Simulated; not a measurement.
## BaCu2S2, one structure, two calculations

Cell: a measured structure from the Crystallography Open Database (COD), ions relaxed with PBE at fixed cell.

Space group Pnma (No. 62); a = 9.2458, b = 4.0389, c = 10.3523 Å.

```
site  Wyckoff  site symmetry       x       y       z
  Ba       4c            .m.  0.2408  0.7500  0.6758
 Cu5       4c            .m.  0.0564  0.7500  0.3860
 Cu9       4c            .m.  0.5831  0.7501  0.5441
 S13       4c            .m.  0.5200  0.2500  0.6674
 S17       4c            .m.  0.1569  0.2500  0.4591
```

One atom of each set is listed; the run and its k-mesh use a cell of 20 atoms with edges of 9.25, 10.35, 4.04 Å.

First run. Method: Kohn–Sham DFT, PBE, plane waves and PAW, scalar-relativistic, 420 eV cutoff, Γ-centred 3×3×7 k-points, Fermi–Dirac smearing 0.02 eV.

```
site  V_zz (10²¹ V/m²)     η
  Ba             -5.99  0.17
 Cu5             -2.41  0.78
 Cu9              0.91  0.97
 S13             -7.03  0.95
 S17             -4.03  0.66
```

Second run. The same atoms and settings, except that the cutoff is 550 eV.

(1) Given the first result, estimate the second.

Results:

(1) 

```tsv
site	V_zz	η	change of V_zz
Ba	-5.99	0.17	0.00
Cu5	-2.40	0.78	+0.01
Cu9	0.91	0.98	0.00
S13	-7.04	0.96	-0.01
S17	-4.03	0.67	0.00
```

No V_zz moves by more than 0.01.

Without spin–orbit coupling (the program notes it for Ba) the gradients can shift by some per cent, and by up to a factor of two, as the program warns. With a gap of 0.9 eV on this mesh, small gradients can still move by 0.1 × 10²¹ V/m² or more as the k-mesh gets denser.

Cost: of two timed runs behind this (inputs of 20 atoms), the shorter needed 3.1 min of wall time and the longer 6.6 min, on one thread of Intel Xeon Platinum 8259CL (Skylake/Cascade Lake). Launch command: `dft run input.yaml --threads 1 --pin off --max-ram 3072MiB --backend cpu --events-out ev --progress --plain --runs-dir out`. The hosts were shared, so the times are rough. The program was a development build.
